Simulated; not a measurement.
## Field gradients of H4BrN from run to run

Cell of run 1: a COD entry, taken as it stands.

Space group P4/nmm:1 (No. 129); a = 5.8260, c = 4.1360 Å.

```csv
site,Wyckoff,site symmetry,x,y,z
H,8i,.m.,0.0000,0.1470,0.1470
Br,2c,4mm,0.0000,0.5000,0.4700
N,2a,-4m2,0.0000,0.0000,0.0000
```

One atom of each set is listed.

Relaxed positions (PBE, cell held):

H (0.0000, 0.1472, 0.1440)
Br (0.0000, 0.5000, 0.4251)
N (0.0000, 0.0000, 0.0000)

All runs are DFT with the program (plane waves and PAW, scalar-relativistic unless spin–orbit coupling is named, Γ-centred meshes, Fermi–Dirac smearing where given) in this cell.

Run 1: PBE, gradients read without the response of the cores, atoms as given; 420 eV, 5×5×7 k-points, smearing 0.02 eV.
Run 2: PBE, gradients read without the response of the cores, atoms relaxed; 420 eV, 5×5×7 k-points, smearing 0.02 eV.
Run 3: r2SCAN, gradients read without the response of the cores, at the relaxed atoms; 500 eV, 5×5×7 k-points, smearing 0.02 eV.

```tsv
run	H V_zz (η)	Br V_zz (η)
1	2.56 (0.00)	-1.50 (0.00)
2	2.67 (0.00)	-3.67 (0.00)
3	?	?
```

V_zz in 10²¹ V/m²; 2 of the 3 sets of like atoms are followed.

Task: Estimate the row of run 3.

Result: H: 2.59 (0.00); Br: -3.26 (0.00). It lies nearest to run 2, from whose tensors on these sites it differs by 0.40 at most (largest principal value of the difference, on Br). Taken one at a time, the positions of the atoms (as given or relaxed) move the tensors on these sites by up to 2.17 (largest principal value of the change, on Br), the functional (r2SCAN with its higher cutoff) by 0.40 (Br).

The lattice is static: at room temperature ammonium may turn and average the couplings of its hydrogen. In runs 1, 3 the atoms aren't at the calculated equilibrium (largest force 0.28, 0.40 eV/Å).

Run times: 3 timed runs behind this (inputs of 12 atoms) took 3.9 to 11 s of wall time each, on one thread of Intel Xeon 6975P-C (Granite Rapids). Launch command: `dft run input.yaml --threads 1 --pin off --max-ram 3072MiB --backend cpu --events-out ev --progress --plain --runs-dir out`. The hosts were shared, and the program was a development build.
